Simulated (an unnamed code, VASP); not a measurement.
**SnPt: VASP beside the unnamed code**

Wanted: the spread between two codes on one cell, functional and k mesh. The two relaxations start from unlike cells of this crystal (the structure described is the unnamed code's start), so only their ends are compared.

Main program and level: unnamed code; plane waves, with VASP 6.6.1 beside it; BLYP.

## 1. Set-up

Symmetry: P6_3/mmc, No. 194, hexagonal system. Conventional cell: a = 4.101 Å, b = 4.101 Å, c = 5.441 Å, α = 90.00°, β = 90.00°, γ = 120.00°. Nearest to Sn lie 6 Pt at 2.73 Å. Pt has 2 Pt at 2.72 Å and 6 Sn at 2.73 Å nearest. Farther neighbours are not listed.

## 2. The unnamed code: relaxation of cell and atoms, BLYP

The unnamed code runs on its default PAW (the set named soft_2) files.

The relaxed volume is the usual yardstick between codes: in a stiff, nearly cubic crystal its relative difference is about their pressure difference at one cell divided by the bulk modulus.

File input.yaml:

```yaml
crystal:
  lattice:
    - [4.1014, 0.0, 0.0]
    - [-2.0507, 3.5519165911, 0.0]
    - [0.0, 0.0, 5.4405]
  atoms:
    - { symbol: Sn, position: [0.3333333333, 0.6666666667, 0.25] }
    - { symbol: Sn, position: [0.6666666667, 0.3333333333, 0.75] }
    - { symbol: Pt, position: [0.0, 0.0, 0.0] }
    - { symbol: Pt, position: [0.0, 0.0, 0.5] }
kpoints:
  mp_grid: { grid: [12, 12, 8] }
hamiltonian:
  xc: blyp
scf:
  occupations: { method: gaussian, width: 0.1 }
output:
  forces: true
  stress: true
  eigenvalues: true
relax:
  adjacent_minimum: "off"
  f_tol: 0.005
  max_steps: 60
  cell: { stress_tol: 0.03 }
```

Launch:

```
$ dft run input.yaml --threads 4 --pin off --max-ram 8192MiB --backend cpu --events-out ev --progress --plain --runs-dir out
```

Numbers of over 12 decimals in the logs are rounded to 6 here.

The program printed:

```text
Engine: dft, aarch64-unknown-linux-gnu
Pseudopotentials: kind: paw
Pseudopotential: Sn, paw, valence charge 14, recommended cutoff 420 eV (normal), Sn.paw
Pseudopotential: Pt, paw, valence charge 18, recommended cutoff 420 eV (normal), Pt.paw
Functional definition: BLYP
  parameter beta = 0.0042
  parameter a = 0.04918
  parameter b = 0.132
  parameter c = 0.2533
  parameter d = 0.349
  exchange = b88_x(beta = beta)
  correlation = lyp_c(a = a, b = b, c = c, d = d)
Crystal: 4 atoms, lattice volume = 79.256 Å³
Basis set: ecut = 420 eV, 1555 PW (Γ), exchange–correlation on 60×60×80 points (8 copies of the dense FFT grid, shifted against one another)
Bands: 39, of which v1, the nominal top of the filled ones, is band 32 counted from 1 (31 counted from 0)
Symmetry: 24 space group operations
Space group: P63/mmc (ITA 194), of the structure as read, at distance tolerance 4.3e-5 Å
k-points: 95 of 1152
Non-local potential: Sn, projectors of the file, l = 0: 2, l = 1: 2, l = 2: 2, l = 3: 2
Non-local potential: Pt, projectors of the file, l = 0: 3, l = 1: 2, l = 2: 2, l = 3: 1
PAW form: soft (Blöchl's): semilocal exchange-correlation on the pseudo side does not see the compensation charge
PAW frozen core: Sn, regenerated for the run's functional, and the local potential with it (the file was generated under x = pbe(κ = 0.804, μ = 0.219515), c = pbe(β = 0.066725))
PAW frozen core: Pt, regenerated for the run's functional, and the local potential with it (the file was generated under x = pbe(κ = 0.804, μ = 0.219515), c = pbe(β = 0.066725))
PAW one-centre angular grid: Sn, 590 points (default); XC on 64 Gauss nodes
PAW one-centre angular grid: Pt, 590 points (default); XC on 64 Gauss nodes
Initial density: superposition of atomic densities (neutral atoms: chi_scale 0, normalization atom), corrected by the library's trained network
Initial wavefunctions: pseudopotential atomic-orbital guess
Functional: x = b88, c = lyp
SCF iter   1: F=—  HF=-37181.025527 eV  |F-HF|=—  |Δ(HF+E_count)|=         —  Δρ=8.22e-3  dr2=5.57e-2  ethr=1.77e-3  ⟨swp⟩=6.8  Hψ=14960  notcnv=0  defer=11
preconditioner: auto → LDOS  [metal: Δε(μ)=0.035 eV  Ē_g=15.955 eV  σ=0.100 eV  W_gap=0.19  n_scr=22 (ndim 8)  ℏωp=28.9 eV  f_vac=0.011  D(μ)=1.47/eV (n_scr^D=8)  β→1.0]
SCF iter   2: F=—  HF=-37181.020585 eV  |F-HF|=—  |Δ(HF+E_count)|=   4.94e-3  Δρ=5.16e-3  dr2=2.22e-2  ethr=8.71e-5  ⟨swp⟩=2.0  Hψ=7063  notcnv=0  defer=129
SCF iter   3: F=—  HF=-37181.015742 eV  |F-HF|=—  |Δ(HF+E_count)|=   4.84e-3  Δρ=1.28e-3  dr2=1.56e-3  ethr=3.47e-5  ⟨swp⟩=2.0  Hψ=6404  notcnv=0  defer=129
SCF iter   4: F=—  HF=-37181.015464 eV  |F-HF|=—  |Δ(HF+E_count)|=   2.78e-4  Δρ=2.36e-4  dr2=4.59e-5  ethr=2.44e-6  ⟨swp⟩=2.0  Hψ=4537  notcnv=0  defer=129
SCF iter   5: F=—  HF=-37181.015455 eV  |F-HF|=—  |Δ(HF+E_count)|=   8.48e-6  Δρ=3.64e-5  dr2=9.01e-7  ethr=7.18e-8  ⟨swp⟩=2.2  Hψ=5068  notcnv=0  defer=129
SCF iter   6: F=-37181.015456 eV  HF=-37181.015456 eV  |F-HF|=6.86e-9  |Δ(HF+E_count)|=   3.99e-7  Δρ=7.63e-6  dr2=2.91e-8  ethr=1.56e-10  ⟨swp⟩=9.6  Hψ=18663  notcnv=0
SCF 1 converged in 6 iterations: F = -37181.015456 eV  dr2 = 2.91e-8
  greatest PAW one-centre occupation: 1.000 electrons in one spin orbital (limit 2), on the Pt atom at site 3 (counted from 0), in its partial waves of l = 0
relax step   1: F+E_penalty+E_count = -37181.01545552 eV  Δ(F+E_penalty+E_count) = +0.000e0 eV  max|allowed force component| = 4.626e-18 eV/Å  Δτ_max = 0.0000 Å  P = +15.854 GPa  Ω = 79.256 Å³  (6 SCF iters, dr2 threshold 1.00e-7 eV, accepted)
[...]
relax step   3: F+E_penalty+E_count = -37181.43721587 eV  Δ(F+E_penalty+E_count) = -1.625e-2 eV  max|allowed force component| = 1.850e-17 eV/Å  Δτ_max = 0.0000 Å  P = -0.508 GPa  Ω = 89.612 Å³  energy of the carried Pulay correction = -5.178e-3 eV  (5 SCF iters, dr2 threshold 4.00e-7 eV, accepted)
[...]
relax step   4: F+E_penalty+E_count = -37181.43818899 eV  Δ(F+E_penalty+E_count) = -9.731e-4 eV  max|allowed force component| = 1.850e-17 eV/Å  Δτ_max = 0.0000 Å  P = +0.045 GPa  Ω = 89.092 Å³  energy of the carried Pulay correction = -4.933e-3 eV  (4 SCF iters, dr2 threshold 4.00e-7 eV, accepted)
[...]
relax step   5: F+E_penalty+E_count = -37181.43818379 eV  Δ(F+E_penalty+E_count) = +5.191e-6 eV  max|allowed force component| = 1.850e-17 eV/Å  Δτ_max = 0.0000 Å  P = -0.000 GPa  Ω = 89.143 Å³  energy of the carried Pulay correction = -4.957e-3 eV  (4 SCF iters, dr2 threshold 1.42e-8 eV, accepted)
[...]
relax step   6: F+E_penalty+E_count = -37181.44233789 eV  Δ(F+E_penalty+E_count) = -4.154e-3 eV  max|allowed force component| = 3.007e-17 eV/Å  Δτ_max = 0.0000 Å  P = -0.013 GPa  Ω = 89.143 Å³  stress off target by 1.60e-2 GPa  SCF on the basis re-selected at this cell (its energy is not comparable with the rows above)  (6 SCF iters)
basis re-selected at this cell: Δ(F+E_penalty+E_count) = -4.154e-3 eV, ΔP = -0.013 GPa vs the last step (what re-selecting the basis moved, of the pressure what is left beyond the Pulay correction that the steps carried, after the strain that the cell walked since its last selection, with what the two solves' SCF thresholds leave and, on support functions, any second-order correction that the steps lacked; it is no m [...]
SCF converged after 6 iterations
Free energy (F): -37181.442338 eV
Harris-Foulkes:  -37181.442338 eV  (|F-HF|=2.18e-11)
Internal energy: -37181.433215 eV  (E = F + TS)
E sigma→0 (E₀):  -37181.437777 eV
Entropy (-TS):   -0.009122 eV (-2.281 meV/atom)
Fermi energy:    14.566195 eV
--- Per-component energies (eV) ---
  E_band       = -627.730570
  E_kinetic    = 1652.381816
  E_local      = -5905.818708  (includes V_loc(G=0)·N_el)
  E_nonlocal   = 331.042663
  E_hartree    = 2681.500254
  E_xc         = -1275.731416
  E_vxc        = -783.119859  (∫ρ·V_xc dr)
  E_paw        = -27281.709304  (= ΣΔE_a)
  E_vpaw       = -1285.217273  (= ΣTr[D̂ρ^β])
  E_aug_tail   = 0.000336  (compensation charges beyond the density's cutoff)
  E_ewald      = -7383.125228
  E_core_change = 0.026371  (= ΣΔE_core)
  E_smearing   = -0.009122  (= −TS)
  E_closure    = -0.000000  (closes the sum)
  Σ components = -37181.442338   (vs F -37181.442338, Δ=0.00e0)
--- Forces (eV/Å), atoms counted from 1 ---
  atom   1  Sn     0.00000000     0.00000000     0.00000000
  atom   2  Sn     0.00000000    -0.00000000    -0.00000000
  atom   3  Pt     0.00000000     0.00000000     0.00000000
  atom   4  Pt     0.00000000    -0.00000000     0.00000000
  max |Σ_I F_I| component: 9.25e-18 eV/Å
--- Stress (GPa, compression-positive) ---
       -0.016034       0.000000       0.000000
       -0.000000      -0.016034       0.000000
        0.000000       0.000000      -0.007002
  P = ⅓ Tr σ = -0.0130 GPa (-0.130 kbar)
--- Band table (eV; the first three rows and the last of 95) ---
  k-point 0: bands = [... 28 lower, 12.8658, 12.8658, 15.6163, 16.2373, 16.2373, 18.4184, 18.8964, 18.9849, ... 3 higher]
  k-point 1: bands = [... 28 lower, 12.7159, 12.7159, 15.3383, 16.4447, 16.4447, 18.0710, 18.6829, 19.2019, ... 3 higher]
  k-point 2: bands = [... 28 lower, 12.3724, 12.3724, 14.8210, 16.9566, 16.9566, 17.0712, 19.0310, 19.0310, ... 3 higher]
  k-point 94: bands = [... 28 lower, 11.7697, 11.7697, 13.1417, 13.1417, 13.6898, 13.6898, 20.2615, 20.2615, ... 3 higher]
--- Relaxed structure (5 steps of the walk, 5 accepted, 1 SCFs on fresh bases) ---
  F+E_penalty+E_count = -37181.44233789 eV   max|allowed force component| = 3.007e-17 eV/Å   (the final SCF, on the basis selected at the relaxed cell)
  cell:  # Å, volume = 89.1426 Å³
    - [4.279555, 0, 0]
    - [-2.139778, 3.706203, 5.0266216737422435e-18]
    - [0, 7.699317963881762e-18, 5.620273]
  atoms:
    - { symbol: Sn, position: [0.333333, 0.666667, 0.250000] }
    - { symbol: Sn, position: [0.666667, 0.333333, 0.750000] }
    - { symbol: Pt, position: [0, 0, 0] }
    - { symbol: Pt, position: [0, 0, 0.500000] }
```

Run time: 23 s. Hardware: 4 threads of Arm Neoverse V1, shared host; peak memory 0.58 GiB.

## 3. VASP: relaxation of cell and atoms, BLYP

Its own start cell and the same functional (in two slightly different forms), mesh and smearing now go to VASP, with its own data sets.

Lines of VASP's logs that name or quote its potential files are left out.

File INCAR:

```
SYSTEM = SnPt
PREC = Accurate
ENCUT = 500
EDIFF = 1E-07
NELM = 120
ISMEAR = 0
SIGMA = 0.1
LREAL = .FALSE.
ALGO = Normal
GGA = B5
ALDAX = 1
AGGAX = 1
AGGAC = 1
ALDAC = 0
NBANDS = 30
LASPH = .TRUE.
LORBIT = 11
LWAVE = .FALSE.
LCHARG = .FALSE.
ISIF = 3
IBRION = 2
NSW = 80
EDIFFG = -0.005
GGA_COMPAT = .FALSE.
NELMIN = 4
KPAR = 2
```

File POSCAR:

```
SnPt
1.0
    4.2843831430      0.0000000000      0.0000000000
   -2.1421915715      3.7103851056      0.0000000000
    0.0000000000      0.0000000000      5.6297180190
Sn Pt
2 2
Direct
    0.3333331925      0.6666665259      0.2500000000
    0.6666665259      0.3333331925      0.7500000000
    0.9999998592      0.9999998592      0.0000000000
    0.9999998592      0.9999998592      0.5000000000
```

File KPOINTS:

```
Automatic mesh
0
Gamma
12 12 8
0 0 0
```

PAW data sets: Sn_d and Pt (PBE family, release 64).

Launch:

```
$ mpirun -np 2 vasp_std
```

The program printed:

```text
[banner, memory and clock lines left out]
running    2 mpi-ranks, on    1 nodes
 distrk:  each k-point on    1 cores,    2 groups
 distr:  one band on    1 cores,    1 groups

 POSCAR found type information on POSCAR SnPt
 POSCAR found :  2 types and       4 ions
|                                                                             |
|               ----> ADVICE to this user running VASP <----                  |
|                                                                             |
|     You enforced a specific xc type in the INCAR file but a different       |
|     [... a line on the potential file left out ...]
|     I HOPE YOU KNOW WHAT YOU ARE DOING!                                     |
|                                                                             |

 LDA part: xc-table for (Slater(with rela. corr.)+VWN5), standard interpolation
 POSCAR, INCAR and KPOINTS ok, starting setup
 FFT: planning ... GRIDC
 FFT: planning ... GRID_SOFT
 FFT: planning ... GRID
 WAVECAR not read
 entering main loop
       N       E                     dE             d eps       ncg     rms          rms(c)
DAV:   1     0.483366788896E+03    0.48337E+03   -0.22651E+04  6002   0.223E+03
DAV:   2     0.425378741384E+02   -0.44083E+03   -0.42210E+03  5850   0.592E+02
DAV:   3    -0.165569933253E+02   -0.59095E+02   -0.56025E+02  6570   0.173E+02
DAV:   4    -0.190060947643E+02   -0.24491E+01   -0.24335E+01  6532   0.382E+01
DAV:   5    -0.190846689423E+02   -0.78574E-01   -0.78558E-01  7670   0.705E+00    0.939E+00
DAV:   6    -0.185807575460E+02    0.50391E+00   -0.20333E+00  6228   0.963E+00    0.381E+00
DAV:   7    -0.184888683943E+02    0.91889E-01   -0.20210E-01  7030   0.426E+00    0.233E+00
DAV:   8    -0.184672710359E+02    0.21597E-01   -0.79602E-02  6574   0.217E+00    0.333E-01
DAV:   9    -0.184668551761E+02    0.41586E-03   -0.50836E-03  7026   0.763E-01    0.184E-01
DAV:  10    -0.184669768464E+02   -0.12167E-03   -0.12836E-03  7038   0.365E-01    0.406E-02
DAV:  11    -0.184669916557E+02   -0.14809E-04   -0.81383E-05  6138   0.781E-02    0.119E-02
DAV:  12    -0.184669906623E+02    0.99346E-06   -0.13935E-05  7062   0.364E-02    0.491E-03
DAV:  13    -0.184669904435E+02    0.21876E-06   -0.16864E-06  6088   0.780E-03    0.896E-04
DAV:  14    -0.184669902622E+02    0.18137E-06   -0.57276E-08  4156   0.197E-03    0.414E-04
DAV:  15    -0.184669903051E+02   -0.42975E-07   -0.16094E-08  3030   0.138E-03
   1 F= -.18466990E+02 E0= -.18462350E+02  d E =-.184670E+02
 curvature:   0.00 expect dE= 0.000E+00 dE for cont linesearch  0.000E+00
 trial: gam= 0.00000 g(F)=  0.519E-41 g(S)=  0.472E-04 ort = 0.000E+00 (trialstep = 0.100E+01)
 search vector abs. value=  0.472E-04
 bond charge predicted
       N       E                     dE             d eps       ncg     rms          rms(c)
DAV:   1    -0.184679579531E+02   -0.96769E-03   -0.18471E-02  6950   0.155E+00    0.186E-01
DAV:   2    -0.184671164735E+02    0.84148E-03   -0.26215E-03  6276   0.475E-01    0.684E-02
DAV:   3    -0.184670106860E+02    0.10579E-03   -0.20940E-04  7236   0.172E-01    0.313E-02
DAV:   4    -0.184669852940E+02    0.25392E-04   -0.91244E-05  7828   0.108E-01    0.651E-03
DAV:   5    -0.184669858172E+02   -0.52323E-06   -0.53556E-06  6628   0.250E-02    0.370E-03
DAV:   6    -0.184669864324E+02   -0.61514E-06   -0.55596E-07  5536   0.565E-03    0.957E-04
DAV:   7    -0.184669865051E+02   -0.72734E-07   -0.49764E-08  2982   0.201E-03
   2 F= -.18466987E+02 E0= -.18462348E+02  d E =0.380004E-05
 trial-energy change:    0.000004  1 .order    0.000001   -0.000047    0.000050
 step:   0.4487(harm=  0.4860)  dis= 0.00000  next Energy=   -18.467001 (dE=-0.104E-04)
 bond charge predicted
       N       E                     dE             d eps       ncg     rms          rms(c)
DAV:   1    -0.184672961867E+02   -0.30975E-03   -0.56157E-03  6966   0.857E-01    0.103E-01
DAV:   2    -0.184670449242E+02    0.25126E-03   -0.79666E-04  6270   0.262E-01    0.378E-02
DAV:   3    -0.184670122354E+02    0.32689E-04   -0.63687E-05  7230   0.948E-02    0.174E-02
DAV:   4    -0.184670025343E+02    0.97011E-05   -0.27869E-05  7832   0.598E-02    0.360E-03
DAV:   5    -0.184670009582E+02    0.15761E-05   -0.16470E-06  6634   0.139E-02    0.204E-03
DAV:   6    -0.184670003861E+02    0.57206E-06   -0.14569E-07  3676   0.309E-03    0.484E-04
DAV:   7    -0.184670003253E+02    0.60768E-07   -0.38432E-08  2880   0.142E-03
   3 F= -.18467000E+02 E0= -.18462361E+02  d E =-.100202E-04
 curvature:  -0.24 expect dE=-0.124E-06 dE for cont linesearch -0.102E-06
 trial: gam=-0.08378 g(F)=  0.109E-42 g(S)=  0.515E-06 ort = 0.447E-05 (trialstep = 0.890E+00)
 search vector abs. value=  0.969E-07
 reached required accuracy - stopping structural energy minimisation
```

(Continued in part 2 of 2.)

[Lines on the potential files, build, host, timing and source positions are cut from VASP's logs without a mark.]

[Logs are printed without paths, hosts, clocks, repeated set-up lines and the standing remarks that a program may print on its own settings, such as how far it seeks lower states.]

[Hosts, paths, dates, database ids (printed as entryN), source tags and the programs' standing remarks are cut or masked in the printed files.]

[VASP runs that did not converge can be left out without a line of their own.]
